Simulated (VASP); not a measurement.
# Cd2SeS under changes of volume

One of the cells (28.584 Å³/atom); the others are scaled copies at fixed shape and fractional positions:

```
Cd Se S
1.0
     4.32611    0.00000    0.00000
    -2.16306    3.74653    0.00000
     0.00000    0.00000    7.05428
Cd Se S
2 1 1
Direct
  0.33333 0.66667 0.00964
  0.00000 0.00000 0.49023
  0.33333 0.66667 0.62575
  0.00000 0.00000 0.12238
```

The cell comes from a database or a generator and needn't be the stable form of this composition.

```yaml
Program: VASP 6.6.1
Functional: PBEsol
Potentials_or_basis: VASP PAW PBE potentials, release 64 (Cd, Se, S)
Cutoff: 520 eV
k_mesh: 7 × 7 × 4
Occupations: fermi-dirac, width 0.05 eV
Spin: no spin polarisation
```

| volume (Å³/atom) | energy over the lowest point (meV/atom) | pressure (GPa) | gap on the mesh (eV) | largest force (eV/Å) |
| --- | --- | --- | --- | --- |
| 26.342 | 0.00 | 0.5 | 0.69 | 0.062 |
| 26.902 | 0.40 | -0.7 | 0.65 | 0.051 |
| 27.463 | 4.67 | -1.7 | 0.60 | 0.041 |
| 28.584 | 23.10 | -3.5 | 0.52 | 0.024 |
| 29.144 | 36.52 | -4.2 | 0.48 | 0.026 |
| 29.705 | ? | ? | ? | ? |

Q: What does the run at 29.705 Å³/atom give?

A: Energy over the lowest point 52.34 meV/atom; pressure -4.8 GPa; gap on the mesh 0.44 eV; largest force 0.038 eV/Å.

Worked out: A Birch-Murnaghan fit of order 3 (a polynomial in V^(-2/3)) to the other rows has its minimum at 26.56 Å³/atom with B0 = V·E''(V) = 56 GPa and B' = 4.7 at fixed shape and positions, which overstates the stiffness. It gives 52.36 meV/atom at 29.705 Å³/atom, against the run's 52.34, and -dE/dV = -4.8 GPa, against -4.8. A straight line through the other rows of the gap, of slope -2.09 eV per unit of ln V (its deformation potential), extrapolates to 0.44 eV, against the run's 0.44.

Energies are extrapolated to zero smearing.

Caveats: the PAW data sets were made with another functional, which shifts forces and pressure a little.

Spin-orbit coupling on Cd, Se is left out.

Timing: 6 timed runs behind this (PBEsol equation of state; inputs of 4 atoms) took 29 to 40 s of wall time each (median 31 s), on one MPI rank of Intel Xeon 6975P-C (Granite Rapids). Launch command: `mpirun -np 1 vasp_std > vasp.out`. The hosts were shared with other jobs.
